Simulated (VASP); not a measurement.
The system is InF3.

```
CELL_PARAMETERS angstrom
2.60214 1.50235 4.90751
-2.60214 1.50235 4.90751
0.00000 -3.00469 4.90751
ATOMIC_POSITIONS crystal
In 0.50000 0.50000 0.50000
In 0.00000 0.00000 0.00000
F 0.60429 0.89571 0.25000
F 0.10429 0.75000 0.39571
F 0.75000 0.39571 0.10429
F 0.39571 0.10429 0.75000
F 0.25000 0.60429 0.89571
F 0.89571 0.25000 0.60429
```

The cell comes from a database or a generator and needn't be the stable form of this composition.

Base run:

```yaml
Program: VASP 6.6.1
Functional: LDA
Potentials_or_basis: VASP PAW LDA potentials, release 64 (In_d, F)
Cutoff: 520 eV
k_mesh: 6 × 6 × 6
Occupations: gaussian, width 0.02 eV
Spin: no spin polarisation
```

Its results: band gap on the k mesh 4.01 eV, indirect (least direct gap 4.04 eV); pressure -3.7 GPa; largest force 0.162 eV/Å.

**Question.** The run is repeated on the same cell with these changes: functional from LDA to r2SCAN; potentials or basis from VASP PAW LDA potentials, release 64 (In_d, F) to VASP PAW PBE potentials, release 64 (In_d, F). What comes out?

**Answer.** Band gap on the k mesh 5.07 eV, indirect (least direct gap 5.10 eV); pressure 0.2 GPa; largest force 0.012 eV/Å.

Caveats: spin-orbit coupling is left out, which moves the levels of the heavy elements; the PAW data sets were made with another functional, which shifts forces and pressure a little (some runs).

Wall-clock times with 8 atoms in the input: LDA band structure, 3.6 min; r2SCAN band structure, 13 min. They ran on 2 MPI ranks of Intel Xeon 6975P-C (Granite Rapids). Launch command: `mpirun -np 2 vasp_std > vasp.out`. The times give a sense of scale, and aren't a controlled comparison. The hosts were shared, so the times are rough.
